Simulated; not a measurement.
Here is a calculation.

File input.yaml:

```yaml
crystal:
  lattice:
    - [0.0, 2.904612, 2.904612]
    - [2.904612, 0.0, 2.904612]
    - [2.904612, 2.904612, 0.0]
  atoms:
    - { symbol: Hg, position: [0.0, 0.0, 0.0] }
    - { symbol: Se, position: [0.5, 0.5, 0.5] }
hamiltonian:
  xc: pbesol
  pseudopotentials: { kind: paw_fr }
magnetization:
  noncollinear: true
  spin_orbit: true
kpoints:
  mp_grid: { grid: [6, 6, 6] }
  band_path:
    path:
      - [[0.0, 0.0, 0.0], [0.5, 0.0, 0.5], [0.5, 0.25, 0.75], [0.375, 0.375, 0.75], [0.0, 0.0, 0.0], [0.5, 0.5, 0.5], [0.625, 0.25, 0.625], [0.5, 0.25, 0.75], [0.5, 0.5, 0.5], [0.375, 0.375, 0.75]]
      - [[0.625, 0.25, 0.625], [0.5, 0.0, 0.5]]
    npoints: 14
scf:
  occupations: { method: fermi_dirac, width: 0.05 }
  n_extra_bands: 6
output:
  forces: true
  stress: true
  eigenvalues: true
  fatbands: true
```

Potentials or basis: built-in PAW.

The run is started by

```sh
$ dft run input.yaml --threads 2 --pin off --max-ram 5632MiB --backend cpu --events-out ev --progress --plain --runs-dir out
```

(1) Predict the pressure.

(2) Estimate the band gap on the k mesh.

Results:

(1) -5.0 GPa.

(2) none (metal or under the smearing width).

Caveat: the PAW data sets come from PBE, with cores solved anew for the run's functional, which leaves a small shift of forces and pressure.

Timing: the PBEsol band structure with spin-orbit coupling behind this (2 atoms in its input) needed 34 s of wall time on 2 threads of Arm Neoverse V1, with a peak memory of 0.58 GiB. The host was shared, so the time is rough. The program was a development build.
